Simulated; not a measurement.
# How much do the gradients of RbBaPS₄ depend on the method?

Cell: a Materials Project structure (computed, not necessarily an observed phase), atoms as given.

Space group Pnma (No. 62); a = 11.7277, b = 6.8325, c = 10.2143 Å.

```
site  Wyckoff  site symmetry       x       y       z
  Rb       4c            .m.  0.9157  0.2500  0.8458
  Ba       4c            .m.  0.8510  0.2500  0.3944
   P       4c            .m.  0.6841  0.2500  0.1074
 S13       8d              1  0.7841  0.4945  0.1154
 S21       4c            .m.  0.5815  0.2500  0.2714
 S25       4c            .m.  0.5902  0.2500  0.9363
```

One atom of each set is listed.

First run. Computed with an electronic-structure code: DFT, PBE, plane waves and PAW, scalar-relativistic, 420 eV cutoff, Γ-centred 3×4×3 k-points, Fermi–Dirac smearing 0.02 eV.

```
site  V_zz (10²¹ V/m²)     η
  Rb             -2.83  0.78
  Ba             -5.07  0.48
   P              0.58  0.60
 S13             18.03  0.18
 S21             18.60  0.21
 S25             18.12  0.05
```

Second run. The same atoms and settings, except that the functional is r2SCAN and the cutoff is 500 eV.

Task: Given the first result, estimate the second.

Result: 

| site | V_zz | η | change of V_zz |
| --- | --- | --- | --- |
| Rb | -3.03 | 0.80 | -0.20 |
| Ba | -5.42 | 0.48 | -0.35 |
| P | 0.56 | 0.64 | -0.02 |
| S13 | 18.27 | 0.15 | +0.24 |
| S21 | 18.87 | 0.18 | +0.27 |
| S25 | 18.31 | 0.04 | +0.19 |

The largest change of V_zz is on Ba, from -5.07 to -5.42. In per cent, |V_zz| changes by +7 on Rb, +7 on Ba, -4 on P, +1 on S (all sites that start above 0.5).

Without spin–orbit coupling (the program notes it for Ba and Rb) the gradients can shift by some per cent, and by up to a factor of two, as the program warns.

Time and hardware: of two timed runs behind this (inputs of 28 atoms), the shorter took 3 min of wall time and the longer 5.9 min, on one thread of Intel Xeon Platinum 8488C (Sapphire Rapids). Launch command: `dft run input.yaml --threads 1 --pin off --max-ram 2560MiB --backend cpu --events-out ev --progress --plain --runs-dir out`. The hosts were shared, so the times are rough. The program was a development build.
